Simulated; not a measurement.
Convergence of GaNi

```yaml
crystal:
  lattice:
    - [2.88600, 0.00000, 0.00000]
    - [0.00000, 2.88600, 0.00000]
    - [0.00000, 0.00000, 2.88600]
  atoms:
    - { symbol: Ga, position: [0.00000, 0.00000, 0.00000] }
    - { symbol: Ni, position: [0.50000, 0.50000, 0.50000] }
```

Atom numbers follow the list: Ga1, Ni2.

The cell comes from COD entry 1523760, which wasn't checked; take it as a given geometry.

These are results of an electronic-structure code, DFT, PBE, all-electron LAPW, scalar-relativistic, not measurements.

Numerical set-up: a Γ-centred 11×11×11 k mesh, Fermi–Dirac smearing of 0.05 eV, basis error target 1 meV/atom, spin-polarised from start moments Ni2 1.5 μB (the moments died away, and the run ended non-magnetic). One setting is then changed at a time.

| filling | energy at zero smearing less the base's (meV/atom) | P (GPa) | cutoff chosen (eV) |
| --- | --- | --- | --- |
| Fermi–Dirac 0.05 eV (base) | 0.0 | 5.51 | 307 |
| tetrahedron | 1.0 | – | 307 |
| Gaussian 0.2 eV | 0.3 | 5.56 | 307 |
| Gaussian 0.05 eV | 0.0 | 5.49 | 307 |
| Fermi–Dirac 0.01 eV | 0.1 | 5.48 | 307 |
| Fermi–Dirac 0.15 eV | ? | ? | 307 |

**Question.** Fill in "P (GPa)" for the row "Fermi–Dirac 0.15 eV".

**Answer.** 5.78.

**Question.** What belongs in the row "Fermi–Dirac 0.15 eV", column "energy at zero smearing less the base's (meV/atom)"?

**Answer.** 1.7.

Time and hardware: 6 timed runs behind this (inputs of 2 atoms) took 23 to 47 s of wall time each (median 24 s), on one thread (processor not recorded). The program was a development build.
